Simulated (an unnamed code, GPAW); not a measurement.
Given: the input of a run of the unnamed code on Zr2AlSi. Atoms were shifted at random by some hundredths of an Å from the given cell, which wasn't relaxed again for these runs. The cell comes from a database or a generator and needn't be the stable form of this composition.

File input.yaml:

```yaml
crystal:
  lattice:
    - [3.849486, 0.0, 0.0]
    - [0.0, 1.92723, 5.090512]
    - [0.0, -1.92723, 5.090512]
  atoms:
    - { symbol: Zr, position: [0.499924, 0.845711, 0.864461] }
    - { symbol: Zr, position: [0.012588, 0.155557, 0.136534] }
    - { symbol: Si, position: [0.501358, 0.576066, 0.583531] }
    - { symbol: Al, position: [-0.000615, 0.408037, 0.428436] }
kpoints:
  mp_grid: { grid: [7, 7, 7] }
scf:
  occupations: { method: fermi_dirac, width: 0.05 }
hamiltonian:
  xc: pbesol
  pseudopotentials: { kind: all_electron, lapw: { basis_error: 0.001 } }
output:
  forces: true
  stress: true
  eigenvalues: true
  populations: true
```

Potentials or basis: all-electron LAPW, scalar-relativistic.

Command:

```console
$ dft run input.yaml --threads 2 --pin off --max-ram 8192MiB --backend cpu --events-out ev --progress --plain --runs-dir out
```

Question: Set up the same calculation for GPAW 26.7.0 (ASE script). Potentials or basis there: PAW data sets generated for this functional, cutoff 600 eV.

Answer: As run (cutoffs and basis follow the program's own potentials, and thresholds, step limits or extra output files can differ):

Contents of run.py:

```python
from ase import Atoms
from ase.dft.bandgap import bandgap
from ase.io import write
from ase.units import GPa
from gpaw import GPAW, PW, setup_paths

setup_paths.insert(0, '.')

atoms = Atoms(['Zr', 'Zr', 'Si', 'Al'],
              cell=[[3.849486, 0.0, 0.0],
                    [0.0, 1.92723, 5.090512],
                    [0.0, -1.92723, 5.090512]],
              scaled_positions=[[0.499924, 0.845711, 0.864461],
                                [0.012588, 0.155557, 0.136534],
                                [0.501358, 0.576066, 0.583531],
                                [-0.000615, 0.408037, 0.428436]],
              pbc=True)

calc = GPAW(mode=PW(600),
            xc='PBEsol',
            kpts={'size': (7, 7, 7), 'gamma': True},
            occupations={'name': 'fermi-dirac', 'width': 0.05},
            nbands=31,
            convergence={'density': 1e-05, 'energy': 1e-05},
            maxiter=150,
            txt='gpaw.txt')
atoms.calc = calc
energy = atoms.get_potential_energy()
forces = atoms.get_forces()
stress = atoms.get_stress()
calc.write('gs.gpw')
write('result.traj', atoms)
print(f'Energy: {energy:.6f} eV')
print('Forces (eV/A):')
print(forces.round(4))
print('Stress (GPa):', (stress / GPa).round(3))
print('Fermi level:', round(calc.get_fermi_level(), 4), 'eV')
print(f'Gap: {bandgap(calc)[0]:.4f} eV, direct: {bandgap(calc, direct=True)[0]:.4f} eV')
```

Potentials or basis: PAW data sets generated in the run's folder for this functional, pw.

Command:

```bash
$ gpaw-setup -f PBEsol Al Si Zr
$ OMP_NUM_THREADS=1 python run.py
```

Both were run:

|  | unnamed code | GPAW |
| --- | --- | --- |
| Pressure | -3.3 GPa | -3.3 GPa |
| Largest force | 0.696 eV/Å | 0.698 eV/Å |

Where the unnamed code's input types no cutoff or centring, it takes its own default and a Γ-centred mesh.

Pressure is positive in compression.

Wall-clock with 4 atoms in the input: PBEsol single point in the unnamed code, 1.8 min on 2 threads of Arm Neoverse V2. Time covers all that its run computed. The hosts were shared, so times are rough. The unnamed code was a development build.
